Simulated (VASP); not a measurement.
Crystal: TaSe2.

```
Ta Se
1.0
     3.50985    0.00000    0.00000
    -1.75492    3.03962    0.00000
     0.00000    0.00000    6.59960
Ta Se
1 2
Cartesian
  0.0000 0.0000 0.0000
  0.0000 2.0264 1.6275
  1.7549 1.0132 4.9721
```

The cell is a database's computed one.

* Program: VASP 6.6.1
* Task: relaxation of cell and atoms
* Functional: optB86b-vdW
* Potentials or basis: VASP PAW PBE potentials, release 64 (Ta_pv, Se)
* Cutoff: 600 eV
* k mesh: 9 × 9 × 4
* Occupations: fermi-dirac, width 0.05 eV
* Spin: no spin polarisation

At the start: pressure -0.2 GPa; volume 23.47 Å³/atom.

Task: How do energy, volume and symmetry change on relaxing?

Result: Over 15 steps the energy falls by 15.0 meV/atom and the volume is 21.80 Å³/atom (-7.1 %); space group P-3m1 (No. 164, to 0.05 Å).

Step by step:
```tsv
step	energy change (eV)	largest force (eV/Å)	pressure (GPa)	volume (Å³)
1	0.0000	0.3864	-0.17	70.41
2	-0.0139	0.0935	-1.16	70.15
3	-0.0150	0.0071	-1.51	70.06
4	-0.0223	0.1091	-0.21	68.69
5	-0.0226	0.1361	0.12	68.37
6	-0.0251	0.1235	0.10	68.15
7	-0.0318	0.0856	0.05	67.47
8	-0.0411	0.0083	0.06	66.11
9	-0.0345	0.1670	0.57	63.41
10	-0.0433	0.0089	0.27	65.35
11	-0.0435	0.0272	0.30	65.08
12	-0.0437	0.0876	-0.78	65.85
13	-0.0446	0.0592	-0.27	65.48
14	-0.0426	0.1627	0.77	65.21
15	-0.0449	0.0012	0.00	65.41
```

Final structure:
```
Ta Se
1.0
     3.46280    0.00000    0.00000
    -1.73140    2.99887    0.00000
     0.00000    0.00000    6.29896
Ta Se
1 2
Direct
  0.00000 0.00000 0.00000
  0.33333 0.66667 0.26530
  0.66667 0.33333 0.73470
```

Caveat: the PAW data sets were made with another functional, which shifts forces and pressure a little.

Run time: the optB86b-vdW cell relaxation behind this (3 atoms in its input) needed 11 min of wall time on one MPI rank of Intel Xeon 6975P-C (Granite Rapids). Launch command: `mpirun -np 1 vasp_std > vasp.out`. The host was shared with other jobs, which can slow a run.
